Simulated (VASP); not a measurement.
Set up this calculation in VASP 6.6.1, as the native input.

```yaml
Task: band structure
Functional: PBE
Potentials_or_basis: VASP PAW PBE potentials, release 64 (Hg, S)
Cutoff: 520 eV
k_mesh: 6 × 6 × 6
Occupations: fermi-dirac, width 0.05 eV
Spin: spin-orbit coupling, no magnetisation
Further_INCAR_settings: ALGO = Normal; EDIFF = 1e-06
```

The structure of HgS lies in POSCAR:

```
HgS
1.0
    0.0000000000      2.9258500000      2.9258500000
    2.9258500000      0.0000000000      2.9258500000
    2.9258500000      2.9258500000      0.0000000000
Hg S
1 1
Direct
    0.0000000000      0.0000000000      0.0000000000
    0.7500000000      0.7500000000      0.7500000000
```

Measurements of this composition are mostly on another form, of space group No. 152.

One way to write it, as run:

INCAR

```
  PREC = Accurate
  ENCUT = 520
  EDIFF = 1E-6
  ISMEAR = -1
  SIGMA = 0.05
  LREAL = False
  LASPH = True
  NELM = 80
  ALGO = Normal
  ISIF = 2
  LWAVE = False
  LCHARG = False
  MAGMOM = 0 0 0 0 0 0
  LORBIT = 11
  LSORBIT = True
  GGA_COMPAT = False
  GGA = PE
```

KPOINTS

```
Automatic mesh
0
Gamma
  6 6 6
```

KPOINTS_OPT

```
path GXWKGLUWLK,UX
20
line-mode
reciprocal
 0.0000000000  0.0000000000  0.0000000000  G
 0.5000000000  0.0000000000  0.5000000000  X

 0.5000000000  0.0000000000  0.5000000000  X
 0.5000000000  0.2500000000  0.7500000000  W

 0.5000000000  0.2500000000  0.7500000000  W
 0.3750000000  0.3750000000  0.7500000000  K

 0.3750000000  0.3750000000  0.7500000000  K
 0.0000000000  0.0000000000  0.0000000000  G

 0.0000000000  0.0000000000  0.0000000000  G
 0.5000000000  0.5000000000  0.5000000000  L

 0.5000000000  0.5000000000  0.5000000000  L
 0.6250000000  0.2500000000  0.6250000000  U

 0.6250000000  0.2500000000  0.6250000000  U
 0.5000000000  0.2500000000  0.7500000000  W

 0.5000000000  0.2500000000  0.7500000000  W
 0.5000000000  0.5000000000  0.5000000000  L

 0.5000000000  0.5000000000  0.5000000000  L
 0.3750000000  0.3750000000  0.7500000000  K

 0.6250000000  0.2500000000  0.6250000000  U
 0.5000000000  0.0000000000  0.5000000000  X
```

Potentials or basis: VASP PAW PBE potentials, release 64 (Hg, S).

Command:

```sh
$ cat potpaw_PBE.64/Hg/POTCAR potpaw_PBE.64/S/POTCAR > POTCAR
$ mpirun -np 1 vasp_ncl > vasp.out
```

It gave:

```yaml
Pressure: 4.1 GPa
Valence_electrons_inside_the_program's_atomic_spheres: Hg 10.52; S 3.67
```

Wall time 4.9 min on 1 thread of Intel(R) Xeon(R) Platinum 8259CL CPU @ 2.50GHz (Skylake/Cascade Lake) (shared host), peak memory 0.32 GiB.
